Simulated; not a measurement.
Crystal: Al2Os.

```xyz
3
Lattice="-1.5777 1.5777 4.1513 1.5777 -1.5777 4.1513 1.5777 1.5777 -4.1513" Properties=species:S:1:pos:R:3 pbc="T T T"
Os    0.0000    0.0000    0.0000
Al    0.0000    0.0000    5.4907
Al    0.0000    0.0000    2.8118
```

The cell comes from a database or a generator and needn't be the stable form of this composition.

* Program: an electronic-structure code
* Task: relaxation of cell and atoms
* Functional: BLYP
* Dispersion: D3(BJ)
* Potentials or basis: built-in PAW
* Cutoff: 420 eV (not typed: the program's choice for these potentials)
* k mesh: 12 × 12 × 12
* Occupations: methfessel-paxton, width 0.2 eV
* Spin: no spin polarisation

At the start: volume 13.78 Å³/atom.

Question: Where does the relaxation end?

Answer: It ends after 6 steps and the volume is 13.51 Å³/atom (-1.9 %); space group I4/mmm (No. 139, to 0.05 Å).

Step by step:
| step | energy change (eV) | largest force (eV/Å) | volume (Å³) |
| --- | --- | --- | --- |
| 1 | 0.0000 | 0.0861 | 41.33 |
| 2 | -0.0131 | 0.0933 | 40.29 |
| 3 | -0.0144 | 0.0134 | 40.51 |
| 4 | -0.0145 | 0.0027 | 40.52 |
| 5 | -0.0145 | 0.0008 | 40.53 |
| 6 | -0.0141 | 0.0008 | 40.53 |

Final structure:
```
Os Al
1.0
    -1.57443    1.57443    4.08796
     1.57443   -1.57443    4.08796
     1.57443    1.57443   -4.08796
Os Al
1 2
Direct
  0.00000 0.00000 0.00000
  0.66277 0.66277 0.00000
  0.33723 0.33723 0.00000
```

Caveat: the plane-wave basis is chosen anew once the cell has moved, so the energies of steps on either side of that aren't comparable; the PAW data sets come from PBE, with cores solved anew for the run's functional, which leaves a small shift of forces and pressure.

Timing: the BLYP+D3(BJ) cell relaxation behind this (3 atoms in its input) took 14 s of wall time on 2 threads of Arm Neoverse V2, with a peak memory of 0.4 GiB. Command: `dft run input.yaml --threads 2 --pin off --max-ram 5632MiB --backend cpu --events-out ev --progress --plain --runs-dir out`. The host was shared with other jobs. The program was a development build.
